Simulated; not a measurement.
# InPd (Pm-3m): r²SCAN against PBEsol

```
CELL_PARAMETERS angstrom
3.26736 0.00000 0.00000
0.00000 3.26736 0.00000
0.00000 0.00000 3.26736
ATOMIC_POSITIONS crystal
In 0.00000 0.00000 0.00000
Pd 0.50000 0.50000 0.50000
```

This cell (17.44 Å³ an atom) was relaxed by PAW under r²SCAN, and each functional gets its own cell relaxed so. Quantity: elastic moduli (Hill averages, relaxed ions; θ_D from sound speeds over directions). The structure is a database entry and needn't be the stable phase.

Runs: (1) r²SCAN, all-electron LAPW, scalar-relativistic; k mesh 14×14×14, strains of ±0.003, Fermi-Dirac smearing of 0.100 eV, basis error target 0.5 meV/atom. (2) PBEsol, all-electron LAPW, scalar-relativistic; k mesh 14×14×14, strains of ±0.005, Fermi-Dirac smearing of 0.050 eV, basis error target 1 meV/atom.

Under r²SCAN: B = 132 GPa, G = 33.7 GPa, C11 = 152 GPa, C44 = 57.8 GPa, ν = 0.383, θ_D = 226 K.

Task: Which way does PBEsol move the volume, and by how much?

Result: a = 3.247 Å, 17.11 Å³ an atom: 1.9 % smaller.

Task: What does PBEsol give for these quantities?

Result: 

| quantity | r²SCAN | PBEsol | change |
| --- | --- | --- | --- |
| B | 132 GPa | 137 GPa | +3 % |
| G | 33.7 GPa | 28.5 GPa | -16 % |
| C11 | 152 GPa | 148 GPa | -3 % |
| C44 | 57.8 GPa | 61.0 GPa | +6 % |
| ν | 0.383 | 0.403 | +5 % |
| θ_D | 226 K | 202 K | -11 % |

Caveats: responses of metals move with mesh and smearing; the softest shear constant rests on one k mesh, and a soft shear can herald a distortion on cooling.

Wall time of the runs with 2 atoms in the input: PBEsol elastic-constant run, 8.5 min; r2SCAN elastic-constant run, 22 min. They ran on one thread of Arm Neoverse V2. Launch command: `dft run input.yaml --threads 1 --pin off --max-ram 2560MiB --backend cpu --events-out ev --progress --plain --runs-dir out`. Each time covers all that its run computed. The hosts were shared, and the program was a development build.
